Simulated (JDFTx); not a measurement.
# Te2Pd (Merenskyite) (P-3m1) in JDFTx: reference runs

Reference runs on Te2Pd (Merenskyite): the cell as given.

Everything below comes from runs of JDFTx 1.7.0 (patched build). Logs are shortened: lines on timing, memory, paths and dates and some standing lists are left out, and cuts for length are marked. The log counts tension as positive stress, the text compression.

### Step 1. Starting point

Symmetry: P-3m1, No. 164, trigonal system. The conventional cell has a = 4.037 Å, b = 4.037 Å, c = 5.126 Å, α = 90.00°, β = 90.00°, γ = 120.00°. Te (site symmetry 3m) is surrounded by 3 Pd at 2.66 Å. Around Pd (site symmetry -3m) lie 6 Te at 2.66 Å.

### Step 2. Single point, PBEsol

The input, Te2Pd.in:

```
lattice \
    7.6278795021    -3.8139397510     0.0000000000 \
    0.0000000000     6.6059374258     0.0000000000 \
    0.0000000000     0.0000000000     9.6871140601
coords-type Lattice
ion Te     0.6666666667     0.3333333333     0.7500000000 1
ion Te     0.3333333333     0.6666666667     0.2500000000 1
ion Pd     0.0000000000     0.0000000000     0.0000000000 1

ion-species pseudo/Te.upf
ion-species pseudo/Pd.upf
elec-cutoff 41 328
elec-ex-corr gga-PBEsol
kpoint-folding 8 8 5
elec-smearing Fermi 0.0018374661
elec-n-bands 33
electronic-SCF nIterations 100 energyDiffThreshold 1e-09
electronic-minimize nIterations 30 energyDiffThreshold 1e-7
converge-empty-states yes
forces-output-coords Cartesian

dump-name run.$VAR
dump End Ecomponents EigStats BandEigs Kpoints Forces Stress ElecDensity Dtot KEdensity
```

Potentials or basis: PseudoDojo-SR-PBEsol-0.4.1-standard with smoothed tails.

Command:

```
jdftx -c 1 -i Te2Pd.in -o Te2Pd.out
```

What it wrote:

```text
*************** JDFTx 1.7.0 (patched build) ***************

Input parsed successfully to the following command list (including defaults):
[... the input with its defaults ...]

---------- Setting up symmetries ----------

Found 24 point-group symmetries of the bravais lattice
Found 12 space-group symmetries with basis
Applied RMS atom displacement 3.59582e-10 bohrs to make symmetries exact.

---------- Initializing the Grid ----------
R =
[      7.62788     -3.81394            0  ]
[            0      6.60594            0  ]
[            0            0      9.68711  ]
unit cell volume = 488.127
G =
[   0.823713   0.475571         -0  ]
[          0   0.951142          0  ]
[          0         -0   0.648613  ]
Minimum fftbox size, Smin = [  64  64  80  ]
Chosen fftbox size, S = [  64  64  80  ]

---------- Initializing tighter grid for wavefunction operations ----------
R =
[      7.62788     -3.81394            0  ]
[            0      6.60594            0  ]
[            0            0      9.68711  ]
unit cell volume = 488.127
G =
[   0.823713   0.475571         -0  ]
[          0   0.951142          0  ]
[          0         -0   0.648613  ]
Minimum fftbox size, Smin = [  44  44  56  ]
Chosen fftbox size, S = [  48  48  56  ]

---------- Exchange Correlation functional ----------
Initalized PBEsol GGA exchange.
Initalized PBEsol GGA correlation.

---------- Setting up pseudopotentials ----------
Width of ionic core gaussian charges (only for fluid interactions / plotting) set to 0

Reading pseudopotential file 'pseudo/Te.upf':
  'Te' pseudopotential, 'PBESOL' functional
  Generated using ONCVPSP code by D. R. Hamann
  16 valence electrons, 3 orbitals, 6 projectors, 1001 radial grid points, with lMax = 2
    4D    l: 2   occupation: 10.0   eigenvalue: -1.528329
    5S    l: 0   occupation:  2.0   eigenvalue: -0.556831
    5P    l: 1   occupation:  4.0   eigenvalue: -0.219319
  Core radius for overlap checks: 2.04 bohrs.

Reading pseudopotential file 'pseudo/Pd.upf':
  'Pd' pseudopotential, 'PBESOL' functional
  Generated using ONCVPSP code by D. R. Hamann
  18 valence electrons, 3 orbitals, 6 projectors, 1001 radial grid points, with lMax = 2
    4S    l: 0   occupation:  2.0   eigenvalue: -3.132811
    4P    l: 1   occupation:  6.0   eigenvalue: -1.879401
    4D    l: 2   occupation: 10.0   eigenvalue: -0.148856
  Core radius for overlap checks: 1.48 bohrs.

Initialized 2 species with 3 total atoms.

Folded 1 k-points by 8x8x5 to 320 k-points.

---------- Setting up k-points, bands, fillings ----------
Reduced to 40 k-points under symmetry.
Computing the number of bands and number of electrons
Calculating initial fillings.
nElectrons:  50.000000   nBands: 33   nStates: 40

----- Setting up reduced wavefunction bases (one per k-point) -----
average nbasis = 6120.078 , ideal nbasis = 6120.719

---------- Setting up ewald sum ----------
Optimum gaussian width for ewald sums = 2.615576 bohr.
Real space sum over 1089 unit cells with max indices [  5  5  4  ]
Reciprocal space sum over 2535 terms with max indices [  6  6  7  ]

---------- Allocating electronic variables ----------
Initializing wave functions:  linear combination of atomic orbitals
Note: number of bands (33) exceeds available atomic orbitals (27)
Te pseudo-atom occupations:   s ( 2 )  p ( 4 )  d ( 10 )
Pd pseudo-atom occupations:   s ( 2 )  p ( 6 )  d ( 10 )
	FillingsUpdate:  mu: +0.521803440  nElectrons: 50.000000
LCAOMinimize: Iter:   0  F: -314.4659131798671865  |grad|_K:  1.125e-02  alpha:  1.000e+00
	FillingsUpdate:  mu: +0.644751676  nElectrons: 50.000000
LCAOMinimize: Iter:   1  F: -314.7604742599359042  |grad|_K:  3.819e-03  alpha:  4.926e-01  linmin:  1.430e-01  cgtest: -2.251e+00
LCAOMinimize: 	Bad step direction: g.d > 0.
[... 19 lines of inner loops ...]
LCAOMinimize: Iter:   8  F: -314.9654084291142340  |grad|_K:  8.372e-07  alpha:  6.805e-01  linmin: -8.746e-04  cgtest:  3.705e-03
	FillingsUpdate:  mu: +0.502012792  nElectrons: 50.000000
LCAOMinimize: Iter:   9  F: -314.9654084416667388  |grad|_K:  1.837e-07  alpha:  8.220e-01  linmin: -1.016e-05  cgtest: -2.351e-03
LCAOMinimize: Converged (|Delta F|<1.000000e-06 for 2 iters).

-------- Electronic minimization -----------
Will mix electronic density at each iteration.
	FillingsUpdate:  mu: +0.502012792  nElectrons: 50.000000
	FillingsUpdate:  mu: +0.489978755  nElectrons: 50.000000
SCF: Cycle:  0   F: -315.068718385659736   dF: -1.033e-01   |Residual|: 9.067e-02   |deigs|: 1.153e-01
	FillingsUpdate:  mu: +0.492168676  nElectrons: 50.000000
SCF: Cycle:  1   F: -315.088751152158920   dF: -2.003e-02   |Residual|: 6.583e-02   |deigs|: 1.556e-02
	FillingsUpdate:  mu: +0.487804146  nElectrons: 50.000000
SCF: Cycle:  2   F: -315.091170243468980   dF: -2.419e-03   |Residual|: 2.942e-02   |deigs|: 7.412e-03
	FillingsUpdate:  mu: +0.487506409  nElectrons: 50.000000
SCF: Cycle:  3   F: -315.092695190630934   dF: -1.525e-03   |Residual|: 6.082e-03   |deigs|: 4.253e-03
	FillingsUpdate:  mu: +0.487578103  nElectrons: 50.000000
SCF: Cycle:  4   F: -315.092705497236750   dF: -1.031e-05   |Residual|: 1.525e-03   |deigs|: 3.379e-04
	FillingsUpdate:  mu: +0.487588311  nElectrons: 50.000000
SCF: Cycle:  5   F: -315.092706628012934   dF: -1.131e-06   |Residual|: 4.460e-04   |deigs|: 1.164e-04
	FillingsUpdate:  mu: +0.487615512  nElectrons: 50.000000
SCF: Cycle:  6   F: -315.092706871137921   dF: -2.431e-07   |Residual|: 2.144e-04   |deigs|: 4.372e-05
	FillingsUpdate:  mu: +0.487622840  nElectrons: 50.000000
SCF: Cycle:  7   F: -315.092706919092507   dF: -4.795e-08   |Residual|: 9.215e-05   |deigs|: 2.262e-05
	FillingsUpdate:  mu: +0.487622567  nElectrons: 50.000000
SCF: Cycle:  8   F: -315.092706937083335   dF: -1.799e-08   |Residual|: 1.807e-05   |deigs|: 2.844e-05
	FillingsUpdate:  mu: +0.487622290  nElectrons: 50.000000
SCF: Cycle:  9   F: -315.092706940834262   dF: -3.751e-09   |Residual|: 1.018e-05   |deigs|: 2.210e-05
	FillingsUpdate:  mu: +0.487622526  nElectrons: 50.000000
SCF: Cycle: 10   F: -315.092706942330153   dF: -1.496e-09   |Residual|: 2.929e-06   |deigs|: 3.089e-05
	FillingsUpdate:  mu: +0.487622646  nElectrons: 50.000000
SCF: Cycle: 11   F: -315.092706942723396   dF: -3.932e-10   |Residual|: 2.276e-06   |deigs|: 3.029e-05
	FillingsUpdate:  mu: +0.487622624  nElectrons: 50.000000
SCF: Cycle: 12   F: -315.092706942888697   dF: -1.653e-10   |Residual|: 1.545e-06   |deigs|: 3.293e-04
SCF: Converged (|Delta E|<1.000000e-09 for 2 iters).

Setting wave functions to eigenvectors of Hamiltonian
Converging empty states (this may take a while): |deigs|: 3.124e-04

# Stress tensor in Cartesian coordinates [Eh/a0^3]:
[ -0.000107522            0            0  ]
[            0 -0.000107522            0  ]
[            0            0 -7.57076e-05  ]

# Ionic positions in lattice coordinates:
ion Te   0.666666666666667   0.333333333333333   0.750000000000000 1
ion Te   0.333333333333333   0.666666666666667   0.250000000000000 1
ion Pd   0.000000000000000  -0.000000000000000   0.000000000000000 1

# Forces in Cartesian coordinates:
force Te   0.000000000000000   0.000000000000000  -0.014993471819192 1
force Te  -0.000000000000000  -0.000000000000000   0.014993471819189 1
force Pd   0.000000000000000   0.000000000000000   0.000000000000000 1

# Energy components:
   Eewald =     -208.2577148789039825
       EH =       89.5064049708989131
     Eloc =     -257.4240778784036934
      Enl =      -58.1974731004056096
      Exc =      -69.3259901582563174
 Exc_core =       29.1644417794065554
       KE =      159.4422541832826425
-------------------------------------
     Etot =     -315.0921550823815096
       TS =        0.0005518605072020
-------------------------------------
        F =     -315.0927069428886966

IonicMinimize: Iter:   0  F: -315.092706942888697  |grad|_K:  7.068e-03
IonicMinimize: None of the convergence criteria satisfied after 0 iterations.

#--- Lowdin population analysis ---
# oxidation-state Te -0.244 -0.244
# oxidation-state Pd +0.795

Dumping 'run.eigStats' ...
	eMin: -2.647846 at state 0 ( [ +0.000000 +0.000000 +0.000000 ] spin 0 )
	HOMO: +0.487417 at state 34 ( [ +0.250000 +0.250000 +0.000000 ] spin 0 )
	mu  : +0.487622
	LUMO: +0.488177 at state 25 ( [ +0.125000 +0.250000 +0.200000 ] spin 0 )
	eMax: +0.911748 at state 20 ( [ +0.000000 +0.500000 +0.400000 ] spin 0 )
	HOMO-LUMO gap: +0.000760
	Optical gap  : +0.017636 at state 34 ( [ +0.250000 +0.250000 +0.000000 ] spin 0 )
Done!
[note: the Lowdin charges miss the electrons that lie outside the files' atomic orbitals]
```

It took 3.6 min on 1 thread of Intel Xeon 6975P-C (Granite Rapids), shared host; peak memory 0.4 GiB.

What came out:

```
Free energy            : -8574.1094 eV
Pressure               : 2.9 GPa
Largest force          : 0.771 eV/Å
Band gap on the k mesh : none (metal or under the smearing width)
```

Forces in eV/Å, atoms in the order of the input:
```
Te   0.000  0.000 -0.771
Te   0.000  0.000  0.771
Pd   0.000  0.000  0.000
```

Caveat: this set's palladium file may shift the pressure by some GPa; the cell's inner coordinates are idealised or old, which leaves forces on the atoms. Spin-orbit coupling is left out, which matters for the levels of Te.
